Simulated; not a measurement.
# SrGa$_{2}$H$_{2}$: clamped-ion strain scan

All numbers below come from an electronic-structure code, DFT PBE, scalar-relativistic, plane waves, PAW. Cutoff 420 eV, Γ-centred 12×12×10 k-points, Gaussian smearing of 0.15 eV. No spin polarisation. Energies are free energies at this smearing, counted from the undisturbed cell; pressure is positive in compression.

Reference structure (as given, not relaxed at this level; it stands at 1.0 GPa, and it needn't be the usual structure):

```
CELL_PARAMETERS angstrom
4.39320 0.00000 0.00000
-2.19660 3.80462 0.00000
0.00000 0.00000 4.69900
ATOMIC_POSITIONS crystal
Sr 0.00000 0.00000 0.00000
Ga 0.33333 0.66667 0.46560
Ga 0.66667 0.33333 0.53440
H 0.33333 0.66667 0.10670
H 0.66667 0.33333 0.89330
```

The cell is strained by ε times the Voigt pattern (0, 0, 0, 1, 0, 0) (xx, yy, zz, yz, xz, xy; engineering shear) with fractional coordinates fixed. The cell is metallic on the mesh throughout.

```csv
ε,ΔE (meV/atom)
-0.1500,53.2
-0.0750,12.8
0.0000,0.0
0.0375,3.1
0.1125,27.7
```

(1) Predict the pressure (GPa) at each point.

Results:

(1)
| ε | pressure (GPa) |
| --- | --- |
| -0.1500 | 2.2 |
| -0.0750 | 1.3 |
| 0.0000 | 1.0 |
| 0.0375 | 1.1 |
| 0.1125 | 1.7 |

Run times: 5 of the runs behind this (PBE single point; inputs of 5 atoms) took 10 to 24 s of wall time each (median 22 s), on one thread (processor not recorded). The program was a development build.
